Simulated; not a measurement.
## Exchange couplings of GdCd (Pm-3m)

The source of the geometry is a structure from the Materials Project; atoms and cell stay fixed.

Functional, mesh and filling: PBE, 8×8×8 k mesh, Fermi–Dirac smearing of 0.05 eV. AE-PAW is all-electron PAW on datasets made for the crystal. Site moments are integrated in spheres about the atoms.

The run was typed so:

```yaml
crystal:
  lattice:
    - [3.75958674, 0.0, 0.0]
    - [0.0, 3.75958674, 0.0]
    - [0.0, 0.0, 3.75958674]
  atoms:
    - { symbol: Gd, position: [0.5, 0.5, 0.5], spin: -7.1 }
    - { symbol: Cd, position: [0.0, 0.0, 0.0] }
magnetization:
  spin_polarized: true
kpoints:
  mp_grid: { grid: [8, 8, 8] }
  band_path:
    path:
      - [0.0, 0.0, 0.0]
      - [0.0, 0.5, 0.0]
      - [0.5, 0.5, 0.0]
      - [0.0, 0.0, 0.0]
      - [0.5, 0.5, 0.5]
      - [0.0, 0.5, 0.0]
      - [0.5, 0.5, 0.5]
      - [0.5, 0.5, 0.0]
    npoints: 8
scf:
  occupations: { method: fermi_dirac, width: 0.05 }
hamiltonian:
  xc: pbe
  pseudopotentials: { kind: all_electron, datasets: crystal }
output:
  eigenvalues: false
  eigenstates:
    nscf_kmesh: { grid: [8, 8, 8] }
    top_band: c34
    exchange_couplings: { magnetic: [{ species: Gd }] }
```

Command: `dft run input.yaml --threads 2 --pin off --max-ram 5120MiB --backend cpu --events-out ev --progress --plain --runs-dir out`

Site moments (μB): Gd1 -7.15, Cd2 -0.03. Cell moment -7.47 μB.

Couplings come from the force theorem (directions of the magnetic atoms constrained, all else relaxed) on a 8×8×8 mesh, with E = −Σ J e_i·e_j over ordered pairs of unit vectors, so positive J favours parallel moments.

```tsv
pair	count	J AE-PAW (meV)	J, frozen-core files (meV)
Gd1–Gd at 3.76 Å	6	+2.46	+2.47
Gd1–Gd at 5.32 Å	12	-0.27	-0.31
Gd1–Gd at 6.51 Å	8	+0.36	+0.36
Gd1–Gd at 7.52 Å	6	-0.14	-0.15
Gd1–Gd at 8.41 Å	24	+0.06	+0.07
Gd1–Gd at 9.21 Å	24	+0.17	+0.18
Gd1–Gd at 10.63 Å	12	+0.20	+0.21
Gd1–Gd at 11.28 Å, set 1	6	+0.03	+0.03
Gd1–Gd at 11.28 Å, set 2	24	-0.13	-0.14
```

Pairs at one distance with different couplings are listed as sets.

Task: What ordering temperature follows for classical moments?

Result: 136 K in mean field, and 105 K by Tyablikov's decoupling, from all shells, not only those listed. Mean field overestimates it as a rule, and the couplings show only that this order is stable against small turns, not that no other order lies lower.

The couplings come from one mesh, and their convergence in k wasn't tested.

Without U a semilocal functional puts the f levels too near the Fermi level, which can change moments and the order of magnetic states; site and cell moments are spin moments. Spin–orbit coupling is left out although heavy atoms are present. With open f shells a run can end in a state that isn't the lowest. The program couldn't verify every level among the many empty bands that the force theorem sums over. None of this fixes the real material's magnetic order: only patterns that fit the cell were computed, at zero temperature, with a functional that can overstate moments.

Of two timed runs behind this (inputs of 2 atoms), the shorter took 46 s of wall time and the longer 50 s, on 2 threads of Intel Xeon Platinum 8488C (Sapphire Rapids). The hosts were shared, and the program was a development build.
